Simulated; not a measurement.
BiSe: equation of state with PBE0

Crystal: BiSe.

```
Bi Se
1.0
     0.00000    2.99500    2.99500
     2.99500    0.00000    2.99500
     2.99500    2.99500    0.00000
Bi Se
1 1
Direct
  0.00000 0.00000 0.00000
  0.50000 0.50000 0.50000
```

Measurements of this composition are mostly on another form, of space group No. 164.

| Quantity | Value |
| --- | --- |
| Program | unnamed code |
| Task | equation of state |
| Functional | PBE0 |
| Potentials or basis | built-in PAW |
| Cutoff | 420 eV |
| Density cutoff | 1680 eV |
| k mesh | 4 × 4 × 4 |
| Occupations | fermi-dirac, width 0.05 eV |
| Spin | no spin polarisation |

| Property | Result |
| --- | --- |
| Equilibrium volume | 28.42 Å³/atom (rough: see the caveat) |
| Bulk modulus | 66 GPa (rough) |

Energy against volume, from the lowest point:
```tsv
volume (Å³/atom)	energy (meV/atom)
25.253	90.13
25.791	59.79
26.328	36.44
26.865	19.41
27.403	7.98
27.940	1.69
28.477	0.00
```

All runs of the series together: 69 s on 2 threads of Arm Neoverse V2, on a shared host.

Caveat: the k mesh is coarse (spacing up to 0.45 Å⁻¹), so the values aren't converged, least of all with exact exchange; the minimum lies near or beyond the end of the volumes run; the PAW data sets were made with another functional, which shifts forces and pressure a little.
